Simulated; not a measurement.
Cell and atoms are relaxed with the symmetry kept. Start:

Space group P-3m1 (No. 164). a = 3.852 Å, b = 3.852 Å, c = 7.126 Å, α = 90.00°, β = 90.00°, γ = 120.00°
```csv
atom,site,symmetry,x,y,z
Sr,1a,-3m.,0.0000,0.0000,0.0000
Mn,2d,3m.,0.6667,0.3333,0.3878
P,2d,3m.,0.6667,0.3333,0.7059
```

Level of theory: DFT PBE, scalar-relativistic, plane waves, PAW.

Plane waves to 420 eV, a k mesh through Γ of 12×12×6 on the computed 5-atom cell and Gaussian smearing (0.10 eV); collinear spin from starting moments 0 2.18 2.18 0 0 μB.

Q: What does it relax to?

A: The volume falls by 0.09 Å³/atom to 18.22 Å³/atom, and the energy falls by 0.2 meV/atom. The cell ends with a moment of 4.11 μB (only this magnetic start was tried). Final structure:
```
Sr Mn P
1.0
     3.84189    0.00000    0.00000
    -1.92095    3.32718    0.00000
     0.00000    0.00000    7.12624
Sr Mn P
1 2 2
Direct
  0.00000 0.00000 0.00000
  0.66667 0.33333 0.38845
  0.33333 0.66667 0.61155
  0.66667 0.33333 0.70602
  0.33333 0.66667 0.29398
```

Only parallel moments were tried here.

Cost: 1 run of about 3.3 core-minutes, on Arm Neoverse V2 (shared hosts).